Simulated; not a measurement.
Clean, relaxed (100) surface of SnS, space group Fm-3m (No. 225) (top face towards +c; atoms held fixed, by place in the list: 1, 2):

```yaml
crystal:
  lattice:
    - [4.05837, 0.00000, 0.00000]
    - [0.00000, 4.05837, 0.00000]
    - [0.00000, 0.00000, 22.73941]
  atoms:
    - { symbol: Sn, position: [0.00000, 0.00000, 0.37380] }
    - { symbol: S, position: [0.50000, 0.50000, 0.37380] }
    - { symbol: Sn, position: [0.50000, 0.50000, 0.49525] }
    - { symbol: S, position: [0.00000, 0.00000, 0.49570] }
    - { symbol: Sn, position: [0.00000, 0.00000, 0.61756] }
    - { symbol: S, position: [0.50000, 0.50000, 0.61577] }
```

The calculation used DFT PBEsol, scalar-relativistic, plane waves, PAW. Settings: cutoff 420 eV, Γ-centred mesh 7×7×1 on the computed 6-atom cell, Gaussian smearing of 0.05 eV; no spin polarisation. A dipole correction removes the field between periodic images along c.

With the adsorbate the run is spin-polarised, so any moments that the slab's own atoms take up count into E_ads.

Cl (atom) is adsorbed on the top face, one adsorbate per 16.5 Å², and relaxed from 3 starting sites (fractions of a and b). E_ads counts from the clean slab and the free adsorbate (spin-polarised where it has unpaired electrons); negative means bound. Heights count from the highest slab atom after relaxation. Δp counts per cell along +c. Bonded neighbours lie within 1.25 times the sum of covalent radii (1.35 for H) and, on that scale, within 12 % of the closest. With the adsorbate the cell is lengthened along c to keep the vacuum.

| start | ends at | E_ads (eV) | height (Å) | shortest contact | Δp (e·Å) |
| --- | --- | --- | --- | --- | --- |
| top (Sn) at (0.00, 0.00) | (0.00, 0.00), 1 bonded neighbour (Sn) | -2.71 | 2.34 | Cl–Sn 2.34 Å | -0.202 |
| hollow (Sn-Sn) at (0.00, 0.50) | (0.00, 0.50), 2 bonded neighbours (Sn), largest slab move 0.6 Å | -2.62 | 1.81 | Cl–Sn 2.72 Å | -0.188 |
| bridge (S-Sn) at (0.75, 0.25) | (0.96, 0.04), 1 bonded neighbour (Sn) | -2.71 | 2.34 | Cl–Sn 2.34 Å | -0.201 |

Among the sites tried, the lowest end comes from the bridge (S-Sn) at (0.75, 0.25) start; the top (Sn) at (0.00, 0.00) start ended within 0.02 eV of it, though not always at the same place; other sites may lie lower.

Each end is the local minimum or symmetric point that its start leads to. The slab is only 5.7 Å thick, so the energies aren't converged with thickness.

The reference crystal is the rock-salt form of SnS, which isn't its usual structure.

Wall-clock times, where recorded: PBEsol cell relaxation (2 atoms), 6 s on one thread of Arm Neoverse V2; PBEsol relaxation (4 runs, 6 to 7 atoms), 32 s to 8.4 min each on 2 threads of Arm Neoverse V2; PBEsol single point, 7.1 min on one thread (processor not recorded). Launch command of the longest: `dft run input.yaml --threads 2 --pin off --max-ram 5120MiB --backend cpu --events-out ev --progress --plain --runs-dir out`. The times give a sense of scale, and aren't a controlled comparison. Some hosts were shared, so the times are rough. The program was a development build.
